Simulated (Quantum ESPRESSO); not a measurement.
# TiAu (Pmma) in Quantum ESPRESSO: band structure with PBEsol

Aim: the band structure of TiAu with PBEsol.

Everything below comes from runs of Quantum ESPRESSO 7.5. Logs are shortened: lines on timing, memory, paths and dates and some standing lists are left out, and cuts for length are marked.

### 1 The structure

Symmetry: Pmma, No. 51, orthorhombic system. The conventional cell has a = 4.615 Å, b = 2.955 Å, c = 4.948 Å, α = 90.00°, β = 90.00°, γ = 90.00°. Au (site symmetry mm2) has 8 Ti at 2.83 to 2.90 Å and 4 Au at 2.89 to 2.96 Å as nearest neighbours. Ti (site symmetry mm2) has 8 Au at 2.83 to 2.90 Å and 4 Ti at 2.91 to 2.96 Å as nearest neighbours.

The cell is a database's computed one.

### 2 Band structure, PBEsol

File pw.in:

```
&CONTROL
  calculation = 'scf'
  prefix = 'pwscf'
  outdir = './tmp'
  pseudo_dir = './pseudo'
  tprnfor = .true.
  tstress = .true.
  disk_io = 'low'
/
&SYSTEM
  ibrav = 0
  celldm(1) = 8
  nat = 4
  ntyp = 2
  ecutwfc = 45
  ecutrho = 360
  nbnd = 32
  occupations = 'smearing'
  smearing = 'fd'
  degauss = 0.00367493
/
&ELECTRONS
  conv_thr = 8d-10
  electron_maxstep = 120
  mixing_beta = 0.5
/
ATOMIC_SPECIES
Au   196.9666 au_pbesol_v1.uspp.F.UPF
Ti    47.8670 ti_pbesol_v1.4.uspp.F.UPF
CELL_PARAMETERS alat
  1.0901526168627   0.0000000000000   0.0000000000000
  0.0000000000000   0.6980635076285   0.0000000000000
  0.0000000000000   0.0000000000000   1.1686805710032
ATOMIC_POSITIONS crystal
Au     0.7500000000    0.5000000000    0.6758895200
Au     0.2500000000    0.5000000000    0.3241104800
Ti     0.7500000000    0.0000000000    0.1798094900
Ti     0.2500000000    0.0000000000    0.8201905100
K_POINTS automatic
6 9 6 0 0 0
```

File bands.in:

```
&CONTROL
  calculation = 'bands'
  prefix = 'pwscf'
  outdir = './tmp'
  pseudo_dir = './pseudo'
  disk_io = 'low'
  verbosity = 'high'
/
&SYSTEM
  ibrav = 0
  celldm(1) = 8
  nat = 4
  ntyp = 2
  ecutwfc = 45
  ecutrho = 360
  nbnd = 32
  occupations = 'smearing'
  smearing = 'fd'
  degauss = 0.00367493
/
&ELECTRONS
  conv_thr = 1d-08
  electron_maxstep = 120
  mixing_beta = 0.5
  diago_full_acc = .true.
  startingwfc = 'random'
/
ATOMIC_SPECIES
Au   196.9666 au_pbesol_v1.uspp.F.UPF
Ti    47.8670 ti_pbesol_v1.4.uspp.F.UPF
CELL_PARAMETERS alat
  1.0901526168627   0.0000000000000   0.0000000000000
  0.0000000000000   0.6980635076285   0.0000000000000
  0.0000000000000   0.0000000000000   1.1686805710032
ATOMIC_POSITIONS crystal
Au     0.7500000000    0.5000000000    0.6758895200
Au     0.2500000000    0.5000000000    0.3241104800
Ti     0.7500000000    0.0000000000    0.1798094900
Ti     0.2500000000    0.0000000000    0.8201905100
K_POINTS crystal
60
 0.0000000000  0.0000000000  0.0000000000 1
 0.0000000000 -0.0833333333  0.0000000000 1
 0.0000000000 -0.1666666667  0.0000000000 1
 0.0000000000 -0.2500000000  0.0000000000 1
 0.0000000000 -0.3333333333  0.0000000000 1
 0.0000000000 -0.4166666667  0.0000000000 1
 0.0000000000 -0.5000000000  0.0000000000 1
-0.1666666667 -0.5000000000  0.0000000000 1
-0.3333333333 -0.5000000000  0.0000000000 1
-0.5000000000 -0.5000000000  0.0000000000 1
-0.5000000000 -0.4166666667  0.0000000000 1
-0.5000000000 -0.3333333333  0.0000000000 1
-0.5000000000 -0.2500000000  0.0000000000 1
-0.5000000000 -0.1666666667  0.0000000000 1
-0.5000000000 -0.0833333333  0.0000000000 1
-0.5000000000  0.0000000000  0.0000000000 1
-0.3750000000  0.0000000000  0.0000000000 1
-0.2500000000  0.0000000000  0.0000000000 1
-0.1250000000  0.0000000000  0.0000000000 1
 0.0000000000  0.0000000000  0.0000000000 1
 0.0000000000  0.0000000000 -0.1666666667 1
 0.0000000000  0.0000000000 -0.3333333333 1
 0.0000000000  0.0000000000 -0.5000000000 1
 0.0000000000 -0.0833333333 -0.5000000000 1
 0.0000000000 -0.1666666667 -0.5000000000 1
 0.0000000000 -0.2500000000 -0.5000000000 1
 0.0000000000 -0.3333333333 -0.5000000000 1
 0.0000000000 -0.4166666667 -0.5000000000 1
 0.0000000000 -0.5000000000 -0.5000000000 1
-0.1250000000 -0.5000000000 -0.5000000000 1
-0.2500000000 -0.5000000000 -0.5000000000 1
-0.3750000000 -0.5000000000 -0.5000000000 1
-0.5000000000 -0.5000000000 -0.5000000000 1
-0.5000000000 -0.4285714286 -0.5000000000 1
-0.5000000000 -0.3571428571 -0.5000000000 1
-0.5000000000 -0.2857142857 -0.5000000000 1
-0.5000000000 -0.2142857143 -0.5000000000 1
-0.5000000000 -0.1428571429 -0.5000000000 1
-0.5000000000 -0.0714285714 -0.5000000000 1
-0.5000000000  0.0000000000 -0.5000000000 1
-0.4000000000  0.0000000000 -0.5000000000 1
-0.3000000000  0.0000000000 -0.5000000000 1
-0.2000000000  0.0000000000 -0.5000000000 1
-0.1000000000  0.0000000000 -0.5000000000 1
 0.0000000000  0.0000000000 -0.5000000000 1
-0.5000000000  0.0000000000  0.0000000000 1
-0.5000000000  0.0000000000 -0.1250000000 1
-0.5000000000  0.0000000000 -0.2500000000 1
-0.5000000000  0.0000000000 -0.3750000000 1
-0.5000000000  0.0000000000 -0.5000000000 1
 0.0000000000 -0.5000000000 -0.5000000000 1
 0.0000000000 -0.5000000000 -0.3750000000 1
 0.0000000000 -0.5000000000 -0.2500000000 1
 0.0000000000 -0.5000000000 -0.1250000000 1
 0.0000000000 -0.5000000000  0.0000000000 1
-0.5000000000 -0.5000000000  0.0000000000 1
-0.5000000000 -0.5000000000 -0.1250000000 1
-0.5000000000 -0.5000000000 -0.2500000000 1
-0.5000000000 -0.5000000000 -0.3750000000 1
-0.5000000000 -0.5000000000 -0.5000000000 1
```

Potentials or basis: GBRV 1.5 PBEsol.

Run with:

```sh
$ OMP_NUM_THREADS=1 mpirun -n 2 pw.x -nk 2 -in pw.in > pw.out
$ OMP_NUM_THREADS=1 mpirun -n 2 pw.x -nk 2 -in bands.in > bands.out
```

pw.out:

```text
This program is part of the open-source Quantum ESPRESSO suite
     for quantum simulation of materials; please cite
[... 13 lines left out ...]
     --------------------
     sticks:   dense  smooth     PW     G-vecs:    dense   smooth      PW
     Sum        1393     699    217                52497    18513    3143

     Using Slab Decomposition

     bravais-lattice index     =            0
     lattice parameter (alat)  =       8.0000  a.u.
     unit-cell volume          =     455.3528 (a.u.)^3
     number of atoms/cell      =            4
     number of atomic types    =            2
     number of electrons       =        46.00
     number of Kohn-Sham states=           32
     kinetic-energy cutoff     =      45.0000  Ry
     charge density cutoff     =     360.0000  Ry
     scf convergence threshold =      8.0E-10
     mixing beta               =       0.5000
     number of iterations used =            8  plain     mixing
     Exchange-correlation= SLA  PW   PSX  PSC
                           (   1   4  10   8   0   0   0)

     celldm(1)=   8.000000  celldm(2)=   0.000000  celldm(3)=   0.000000
     celldm(4)=   0.000000  celldm(5)=   0.000000  celldm(6)=   0.000000

     crystal axes: (cart. coord. in units of alat)
               a(1) = (   1.090153   0.000000   0.000000 )
               a(2) = (   0.000000   0.698064   0.000000 )
               a(3) = (   0.000000   0.000000   1.168681 )

     reciprocal axes: (cart. coord. in units 2 pi/alat)
               b(1) = (  0.917303  0.000000  0.000000 )
               b(2) = (  0.000000  1.432534  0.000000 )
               b(3) = (  0.000000  0.000000  0.855666 )

     PseudoPot. # 1 for Au read from file:
     au_pbesol_v1.uspp.F.UPF
     Pseudo is Ultrasoft + core correction, Zval = 11.0
     Generated by new atomic code, or converted to UPF format
     Using radial grid of  985 points,  7 beta functions with:
                l(1) =   0
                l(2) =   0
                l(3) =   1
                l(4) =   1
                l(5) =   2
                l(6) =   2
                l(7) =   3
     Q(r) pseudized with  6 coefficients,  rinner =    1.900   1.900   1.900
                                                       1.900   1.900   1.900
                                                       1.900

     PseudoPot. # 2 for Ti read from file:
     ti_pbesol_v1.4.uspp.F.UPF
     Pseudo is Ultrasoft + core correction, Zval = 12.0
     Generated by new atomic code, or converted to UPF format
     Using radial grid of  851 points,  6 beta functions with:
                l(1) =   0
                l(2) =   0
                l(3) =   1
                l(4) =   1
                l(5) =   2
                l(6) =   2
     Q(r) pseudized with  6 coefficients,  rinner =    1.000   1.000   1.000
                                                       1.000   1.000

     atomic species   valence    mass     pseudopotential
     Au               11.00   196.96660     Au( 1.00)
     Ti               12.00    47.86700     Ti( 1.00)

      8 Sym. Ops., with inversion, found ( 4 have fractional translation)

   Cartesian axes

     site n.     atom                  positions (alat units)
         1        Au     tau(   1) = (   0.8176145   0.3490318   0.7898990  )
         2        Au     tau(   2) = (   0.2725382   0.3490318   0.3787816  )
         3        Ti     tau(   3) = (   0.8176145   0.0000000   0.2101399  )
         4        Ti     tau(   4) = (   0.2725382   0.0000000   0.9585407  )

     number of k points=    80  Fermi-Dirac smearing, width (Ry)=  0.0037
                       cart. coord. in units 2pi/alat
        k(    1) = (   0.0000000   0.0000000   0.0000000), wk =   0.0061728
        k(    2) = (   0.0000000   0.0000000   0.1426110), wk =   0.0123457
        k(    3) = (   0.0000000   0.0000000   0.2852219), wk =   0.0123457
        k(    4) = (   0.0000000   0.0000000  -0.4278329), wk =   0.0061728
        k(    5) = (   0.0000000   0.1591705   0.0000000), wk =   0.0123457
        k(    6) = (   0.0000000   0.1591705   0.1426110), wk =   0.0246914
[... 72 lines left out ...]
        k(   79) = (  -0.4586514   0.6366820   0.2852219), wk =   0.0246914
        k(   80) = (  -0.4586514   0.6366820  -0.4278329), wk =   0.0123457

     Dense  grid:    52497 G-vectors     FFT dimensions: (  54,  36,  60)

     Smooth grid:    18513 G-vectors     FFT dimensions: (  40,  24,  40)

     Check: negative core charge=   -0.000006

     Initial potential from superposition of free atoms

     starting charge      43.9997, renormalised to      46.0000

     negative rho (up, down):  2.296E-03 0.000E+00
     Starting wfcs are   38 randomized atomic wfcs

     Self-consistent Calculation

     iteration #  1     ecut=    45.00 Ry     beta= 0.50
     Davidson diagonalization with overlap
     ethr =  1.00E-02,  avg # of iterations =  2.9

     negative rho (up, down):  2.398E-04 0.000E+00
[... 121 lines left out ...]
     iteration # 15     ecut=    45.00 Ry     beta= 0.50
     Davidson diagonalization with overlap
     ethr =  2.75E-12,  avg # of iterations =  2.1

     negative rho (up, down):  1.355E-03 0.000E+00

     End of self-consistent calculation

          k = 0.0000 0.0000 0.0000 (  2295 PWs)   bands (ev):

   -41.9551 -41.9133 -18.4000 -18.3969 -18.2802 -18.1877 -18.0957 -18.0633
     6.2025   8.4568   8.5692   8.7117   8.8320  10.3804  10.4877  10.5583
    10.9858  11.0980  11.1830  12.1438  13.7156  14.6188  14.7477  15.0093
    15.0190  16.7098  16.9298  17.0096  17.2949  17.4406  17.8174  19.0799
[... 430 lines left out ...]
   -41.9338 -41.9338 -18.4219 -18.4219 -18.2192 -18.2192 -18.0807 -18.0807
     8.0509   8.0509   9.0163   9.0163   9.6731   9.6731  10.5725  10.5725
    10.7939  10.7939  11.2413  11.2413  12.9022  12.9022  14.4755  14.4755
    15.6754  15.6754  16.3387  16.3387  17.1747  17.1747  17.3646  17.3646

          k =-0.4587 0.0000-0.4278 (  2300 PWs)   bands (ev):

   -41.9337 -41.9337 -18.4252 -18.4252 -18.2172 -18.2172 -18.0808 -18.0808
     8.1205   8.1205   9.0214   9.0214  10.0097  10.0097  10.5964  10.5964
    10.7831  10.7831  11.2655  11.2655  12.2726  12.2726  14.4032  14.4032
    15.6201  15.6201  16.2284  16.2284  17.1548  17.1548  17.3847  17.3847
[... 17 lines left out ...]
   -41.9299 -41.9299 -18.4169 -18.4169 -18.2155 -18.2155 -18.1168 -18.1168
     8.3028   8.3028   9.0982   9.0982   9.6484   9.6484  10.2371  10.2371
    10.8558  10.8558  11.2230  11.2230  13.0394  13.0394  14.7102  14.7102
    15.7155  15.7155  16.4512  16.4512  17.1148  17.1148  17.4772  17.4772

          k =-0.4587 0.1592-0.4278 (  2316 PWs)   bands (ev):

   -41.9298 -41.9298 -18.4200 -18.4200 -18.2134 -18.2134 -18.1168 -18.1168
     8.3593   8.3593   9.1154   9.1154   9.9427   9.9427  10.0748  10.0748
    10.9843  10.9843  11.3144  11.3144  12.4532  12.4532  14.6496  14.6496
    15.7882  15.7882  16.2430  16.2430  17.1077  17.1077  17.4321  17.4321
[... 17 lines left out ...]
   -41.9200 -41.9200 -18.4044 -18.4044 -18.2096 -18.2096 -18.2039 -18.2039
     8.7080   8.7080   9.2492   9.2492   9.7545   9.7545   9.9880   9.9880
    10.5060  10.5060  11.4402  11.4402  13.4152  13.4152  15.2272  15.2272
    15.7672  15.7672  16.6903  16.6903  17.0238  17.0238  17.7887  17.7887

          k =-0.4587 0.3183-0.4278 (  2336 PWs)   bands (ev):

   -41.9200 -41.9200 -18.4068 -18.4068 -18.2088 -18.2088 -18.2025 -18.2025
     8.6978   8.6978   9.2881   9.2881   9.7742   9.7742   9.9605   9.9605
    10.5377  10.5377  11.7187  11.7187  12.9984  12.9984  15.1940  15.1940
    16.1409  16.1409  16.3044  16.3044  17.0074  17.0074  17.5544  17.5544
[... 17 lines left out ...]
   -41.9087 -41.9087 -18.3901 -18.3901 -18.3096 -18.3096 -18.1949 -18.1949
     8.7533   8.7533   8.9690   8.9690   9.9008   9.9008  10.0097  10.0097
    10.9880  10.9880  11.8224  11.8224  13.9573  13.9573  15.4853  15.4853
    15.8586  15.8586  16.8610  16.8610  17.0980  17.0980  18.1561  18.1561

          k =-0.4587 0.4775-0.4278 (  2336 PWs)   bands (ev):

   -41.9087 -41.9087 -18.3919 -18.3919 -18.3092 -18.3092 -18.1930 -18.1930
     8.7149   8.7149   8.8785   8.8785   9.8971   9.8971   9.9966   9.9966
    11.0461  11.0461  12.0764  12.0764  13.8525  13.8525  15.6525  15.6525
    16.0734  16.0734  16.6684  16.6684  16.9858  16.9858  17.7100  17.7100
[... 17 lines left out ...]
   -41.9013 -41.9013 -18.3808 -18.3808 -18.3753 -18.3753 -18.1878 -18.1878
     8.5607   8.5607   8.9426   8.9426   9.7670   9.7670   9.9059   9.9059
    11.4048  11.4048  13.1391  13.1391  14.4263  14.4263  15.0405  15.0405
    15.6820  15.6820  17.1075  17.1075  17.3504  17.3504  18.1942  18.1942

          k =-0.4587 0.6367-0.4278 (  2332 PWs)   bands (ev):

   -41.9014 -41.9014 -18.3821 -18.3821 -18.3748 -18.3748 -18.1859 -18.1859
     8.4859   8.4859   8.8430   8.8430   9.7636   9.7636   9.8553   9.8553
    11.5688  11.5688  13.2208  13.2208  14.6231  14.6231  15.4099  15.4099
    15.7115  15.7115  16.9588  16.9588  17.1674  17.1674  17.8545  17.8545

     the Fermi energy is    14.9869 ev

!    total energy              =    -467.91134754 Ry
     estimated scf accuracy    <          2.6E-10 Ry
     smearing contrib. (-TS)   =      -0.00373042 Ry
     internal energy E=F+TS    =    -467.90761711 Ry

     The total energy is F=E-TS. E is the sum of the following terms:
     one-electron contribution =     -56.77033521 Ry
     hartree contribution      =      63.94994807 Ry
     xc contribution           =    -159.56778112 Ry
     ewald contribution        =    -315.51944886 Ry

     convergence has been achieved in  15 iterations

     negative rho (up, down):  1.355E-03 0.000E+00

     Forces acting on atoms (cartesian axes, Ry/au):

     atom    1 type  1   force =     0.00000000    0.00000000    0.00478197
     atom    2 type  1   force =     0.00000000    0.00000000   -0.00478197
     atom    3 type  2   force =     0.00000000    0.00000000    0.01313587
     atom    4 type  2   force =     0.00000000    0.00000000   -0.01313587

     Total force =     0.019770     Total SCF correction =     0.000057

     Computing stress (Cartesian axis) and pressure

     negative rho (up, down):  1.355E-03 0.000E+00
          total   stress  (Ry/bohr**3)                   (kbar)     P=      -61.67
  -0.00034814   0.00000000   0.00000000          -51.21        0.00        0.00
   0.00000000  -0.00056027   0.00000000            0.00      -82.42        0.00
   0.00000000   0.00000000  -0.00034932            0.00        0.00      -51.39

=------------------------------------------------------------------------------=
   JOB DONE.
=------------------------------------------------------------------------------=
```

It took 1.8 min on 2 MPI ranks of Arm Neoverse V2, shared host; peak memory 0.54 GiB.

Results:

- Free energy: -6366.2582 eV
- Pressure: -6.2 GPa
- Largest force: 0.338 eV/Å
- Band gap on the k mesh: none (metal or under the smearing width)

Forces in eV/Å, atoms in the order of the input:
```
Au   0.000  0.000  0.123
Au   0.000  0.000 -0.123
Ti   0.000  0.000  0.338
Ti   0.000  0.000 -0.338
```

Stress tensor (GPa, compression positive):
```
-5.12  0.00  0.00
 0.00 -8.24  0.00
 0.00  0.00 -5.14
```

Levels at the corners of the path, in eV from the Fermi level:
```csv
point,band 21,band 22,band 23,band 24,band 25,band 26
Γ,-1.27,-0.37,-0.24,0.02,0.03,1.72
X,-1.28,-1.04,-1.02,-0.07,-0.05,1.00
S,-1.31,-1.31,-0.88,-0.88,0.44,0.44
Y,-0.57,-0.57,0.14,0.14,0.47,0.47
Γ,-1.27,-0.37,-0.24,0.02,0.03,1.72
Z,-1.30,-0.60,-0.45,-0.25,-0.15,0.95
U,-1.16,-0.70,-0.19,0.17,0.36,2.04
R,-0.08,-0.08,0.01,0.01,0.70,0.70
T,-2.71,-2.71,-0.58,-0.58,0.63,0.63
Z,-1.30,-0.60,-0.45,-0.25,-0.15,0.95
Y,-0.57,-0.57,0.14,0.14,0.47,0.47
T,-2.71,-2.71,-0.58,-0.58,0.63,0.63
U,-1.16,-0.70,-0.19,0.17,0.36,2.04
X,-1.28,-1.04,-1.02,-0.07,-0.05,1.00
S,-1.31,-1.31,-0.88,-0.88,0.44,0.44
R,-0.08,-0.08,0.01,0.01,0.70,0.70
```

Caveat: spin-orbit coupling is left out, which moves the levels of the heavy elements.

### 3 For comparison

An earlier run on the cell as given: functional PBEsol; potentials or basis GBRV 1.5 PBEsol; cutoff 612 eV; density cutoff 4898 eV; k mesh 6 × 9 × 6; occupations fermi-dirac, width 0.05 eV; no spin polarisation.

- Pressure: -6.2 GPa
- Largest force: 0.338 eV/Å
- Band gap on the k mesh: none (metal or under the smearing width)
